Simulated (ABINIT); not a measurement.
A run of ABINIT 10.8.3 (patched build) is set up as follows.

The input run.abi:

```
# Datasets: one volume each
ndtset 7
getwfk -1
scalecart1 3*0.9795861087
scalecart2 3*0.9864848297
scalecart3 3*0.9932883884
scalecart4 3*1.0000000000
scalecart5 3*1.0066227096
scalecart6 3*1.0131594038
scalecart7 3*1.0196128224

# Pseudopotentials
pp_dirpath "./"
pseudos "Hf.upf, S.upf"

# Structure
acell 3.63966418 3.63966418 6.05556247 Angstrom
rprim
     1.0000000000     0.0000000000     0.0000000000
    -0.5000000000     0.8660254038     0.0000000000
     0.0000000000     0.0000000000     1.0000000000
ntypat 2
znucl 72 16
natom 3
typat 1 2 2
xred
     0.0000000000     0.0000000000     0.0000000000
     0.3333333333     0.6666666667     0.2360479500
     0.6666666667     0.3333333333     0.7639520500

# Plane-wave basis
ecut 29.0

# k points
kptopt 1
ngkpt 8 8 5
nshiftk 1
shiftk 0.0 0.0 0.0

# Exchange and correlation
ixc 11

# Bands and occupations
nband 16
occopt 3
tsmear 0.00183747

# SCF cycle
nstep 100
tolvrs 1.0e-10

# Output
iomode 3
prtwf 1
prtden 0
prteig 0
prtebands 0
```

Potentials or basis: PseudoDojo NC SR PBE v0.4.1 standard.

Command:

```sh
$ abinit run.abi > log 2>&1
```

Problem. Predict the equilibrium volume.

Solution. 23.59 Å³/atom.

Problem. Estimate the bulk modulus at fixed shape and positions.

Solution. 91 GPa.

Problem. Predict the pressure derivative of the bulk modulus.

Solution. 4.0.

Energy against volume, from the lowest point:
```csv
volume (Å³/atom),energy (meV/atom)
21.768,45.63
22.231,24.46
22.694,10.23
23.157,2.27
23.620,0.00
24.084,2.88
24.547,10.41
```

Caveat: pressures at fixed basis lie under the slope of the energies; the cell was scaled at fixed shape and fractional positions, which overstates the stiffness of a crystal with free parameters, most of all of layers and chains; this functional lacks dispersion, which binds the layers, so the pressure and a relaxed spacing across them are unreliable. The run has no spin-orbit coupling, so splittings on Hf are missing.

The PBE equation of state behind this (3 atoms in its input) took 9 min on one thread of Arm Neoverse V2. The host was shared, so the time is rough.
